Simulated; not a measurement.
CuNiAu:

```
CELL_PARAMETERS angstrom
2.74582 0.00000 0.00000
-1.37291 2.37795 0.00000
0.00000 0.00000 6.34098
ATOMIC_POSITIONS crystal
Au 0.33333 0.66667 0.99786
Cu 0.00000 0.00000 0.35092
Ni 0.66667 0.33333 0.65122
```

The cell comes from a database or a generator and needn't be the stable form of this composition.

Base run:

| Item | Value |
| --- | --- |
| Program | unnamed code |
| Functional | r2SCAN |
| Potentials or basis | all-electron LAPW, scalar-relativistic |
| Cutoff | 292 eV (chosen from the basis error) |
| Basis error allowed | 0.002 eV/atom |
| k mesh | 11 × 11 × 4 |
| Occupations | fermi-dirac, width 0.05 eV |
| Spin | collinear spin, ferromagnetic start |
| Starting moments | [0.0, 0.6, 1.0] μB |

Its results: pressure -2.9 GPa; net moment 0.64 μB per cell; largest force 0.048 eV/Å.

**Question.** The run is repeated on the same cell with these changes: functional from r2SCAN to PBE. What comes out?

**Answer.** Pressure 1.1 GPa; net moment 0.00 μB per cell; largest force 0.032 eV/Å.

Caveats: the starting moments weren't kept (some runs).

Wall-clock times with 3 atoms in the input: PBE band structure, 21 s; r2SCAN band structure, 36 s. They ran on 4 threads of AMD EPYC 9R45 (Zen 5). The times give a sense of scale, and aren't a controlled comparison. The hosts were shared with other jobs. The program was a development build.
